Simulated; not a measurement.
Input and command of a calculation (plane waves; scalar-relativistic PAW potentials unless the input names others):

```yaml
crystal:
  lattice:
    - [3.1110021516, 0.0, 0.0]
    - [-1.5555010758, 2.6942068945, 0.0]
    - [0.0, 0.0, 4.978]
  atoms:
    - { symbol: Al, position: [0.3333333333, 0.6666666667, 0.0052142702] }
    - { symbol: Al, position: [0.6666666667, 0.3333333333, 0.5052142702] }
    - { symbol: "N", position: [0.3333333333, 0.6666666667, 0.3749558055] }
    - { symbol: "N", position: [0.6666666667, 0.3333333333, 0.8749558055] }
basis:
  ecutwfc: 420
kpoints:
  mp_grid: { grid: [12, 12, 6] }
hamiltonian:
  xc: lda+u
scf:
  occupations: { method: gaussian, width: 0.05 }
  max_iter: 100
output:
  forces: true
  eigenvalues: true
  stress: true
```

```bash
dft run input.yaml --threads 2 --pin off --max-ram 5120MiB --backend cpu --events-out ev --progress --plain --runs-dir out
```

Q: What is wrong with this input?

A: The program refuses it, because of an unknown functional (hamiltonian.xc: "pbe" → "lda+u"). With the sound run's settings it is accepted.

Abridged log:
```
Error: YAML parse error: error: line 16 column 7: hamiltonian.xc: unknown variant `lda+u`, expected one of `lda`, `lda-pw`, `pw92`, `pbe`, `pbesol`, `rpbe`, `revpbe`, `blyp`, `pbe0`, `revpbe0`, `b3lyp`, `b3lyp5`, `hse06`, `wpbeh`, `hiss`, `lc_wpbe`, `cam_b3lyp`, `hf`, `r2scan`, `r2scanh`, `r2scan0`, `r2scan50`
  --> <input>:16:7
   |
14 |   mp_grid: { grid: [12, 12, 6] }
15 | hamiltonian:
16 |   xc: lda+u
   |       ^ hamiltonian.xc: unknown variant `lda+u`, expected one of `lda`, `lda-pw`, `pw92`, `pbe`, `pbesol`, `rpbe`, `revpbe`, `blyp`, `pbe0`, `revpbe0`, `b3lyp`, `b3lyp5`, `hse06`, `wpbeh`, `hiss`, `lc_wpbe`, `cam_b3lyp`, `hf`, `r2scan`, `r2scanh`, `r2scan0`, `r2scan50`
17 | scf:
18 |   occupations: { method: gaussian, width: 0.05 }
   |
```